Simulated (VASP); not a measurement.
Crystal: HfPt.

```
CELL_PARAMETERS angstrom
3.32978 0.00000 0.00000
0.00000 3.32978 0.00000
0.00000 0.00000 3.32978
ATOMIC_POSITIONS crystal
Hf 0.00000 0.00000 0.00000
Pt 0.50000 0.50000 0.50000
```

The cell comes from a database or a generator and needn't be the stable form of this composition.

Base run:

```yaml
Program: VASP 6.6.1
Functional: r2SCAN
Potentials_or_basis: VASP PAW PBE potentials, release 64 (Hf_pv, Pt)
Cutoff: 520 eV
k_mesh: 11 × 11 × 11
Occupations: fermi-dirac, width 0.03 eV
Spin: no spin polarisation
```

Its results: band gap on the k mesh none (metal or under the smearing width); pressure -3.4 GPa.

**Question.** The run is repeated on the same cell with these changes: functional from r2SCAN to PBE; further incar settings from ALGO = Normal; EDIFF = 1e-06; NBANDS = 17 to ALGO = Fast; EDIFF = 1e-08; NBANDS = 17. What comes out?

**Answer.** Band gap on the k mesh none (metal or under the smearing width); pressure -0.1 GPa.

Caveats: the PAW data sets were made with another functional, which shifts forces and pressure a little (some runs).

Time and hardware: of two timed runs behind this (inputs of 2 atoms), the shorter needed 21 s of wall time and the longer 63 s, on one MPI rank of Intel Xeon 6975P-C (Granite Rapids). For example: r2SCAN single point, 63 s. Launch command: `mpirun -np 1 vasp_std > vasp.out`. The hosts were shared with other jobs.
